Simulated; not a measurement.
## P: the effect of functional

The system is P, a slab with vacuum.

```xyz
4
Lattice="3.3055 0.0000 0.0000 0.0000 35.0879 0.0000 0.0000 0.0000 4.6628" Properties=species:S:1:pos:R:3 pbc="T T T"
P     1.6527   34.0444    4.2331
P     1.6527    1.0435    0.4297
P     0.0000    1.0435    1.9017
P     0.0000   34.0444    2.7611
```

The cell isn't the ideal one: volume scaled by 1.02.

Alike in all runs:

- Program: an electronic-structure code
- Task: single point
- Potentials or basis: all-electron LAPW, scalar-relativistic
- Basis error allowed: 0.002 eV/atom
- k mesh: 8 × 1 × 6
- Occupations: fermi-dirac, width 0.05 eV
- Spin: no spin polarisation

```tsv
functional	cutoff	gap on the mesh (eV)	largest force (eV/Å)
LDA	220 eV (chosen from the basis error)	0.86	0.17
PBEsol	219 eV (chosen from the basis error)	0.90	0.17
r2SCAN	219 eV (chosen from the basis error)	?	?
```

Problem. What does the run with functional r2SCAN give?

Solution. gap on the mesh 1.12 eV; largest force 0.07 eV/Å.

A k mesh can miss the band edges.

Wall times with 4 atoms in the input: LDA single point, 14 s; PBEsol single point, 19 s; r2SCAN single point, 23 s. They ran on 2 threads of Intel Xeon 6975P-C (Granite Rapids). This isn't a like-for-like benchmark. The hosts were shared, and the program was a development build.
